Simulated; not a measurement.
## Relaxing SrI2

Method: DFT PBE, scalar-relativistic, plane waves, PAW. Cutoff 420 eV, Γ-centred k mesh, Gaussian smearing, no spin polarisation in the final step.

This is the end of a relaxation of cell and atoms.

```
Sr I
1.0
    12.56322    0.00000    0.00000
     0.00000    5.02784    0.00000
     0.00000    0.00000    8.50622
Sr I
4 8
Direct
  0.16973 0.25000 0.12826
  0.33027 0.75000 0.62826
  0.66973 0.25000 0.37174
  0.83027 0.75000 0.87174
  0.39272 0.25000 0.37457
  0.10728 0.75000 0.87457
  0.89272 0.25000 0.12543
  0.60728 0.75000 0.62543
  0.37426 0.25000 0.87628
  0.12574 0.75000 0.37628
  0.87426 0.25000 0.62372
  0.62574 0.75000 0.12372
```

Energies over the elements count from the elements' standard structures at the same level, with no empirical corrections.

Q: What space group does it have?

A: Pnma (No. 62). Conventional cell: a = 12.563 Å, b = 5.028 Å, c = 8.506 Å. Sr has 7 I at 3.33–3.50 Å; around I on Wyckoff site c (4 atoms of the primitive cell) lie 4 Sr at 3.40–3.50 Å; around I on Wyckoff site c (4 atoms of the primitive cell) lie 3 Sr at 3.33–3.35 Å.

Q: What is its formation energy per atom?

A: -1.718 eV/atom.

Q: Is it a metal?

A: No, the gap on the 2×6×4 mesh is 3.83 eV.

The final run used a 2×6×4 mesh on its 12-atom cell and 0.02 eV smearing. Spin–orbit coupling is left out.

Cost: 2 runs of about 6.3 core-minutes in all, on Intel Xeon Platinum 8488C (Sapphire Rapids) (shared hosts).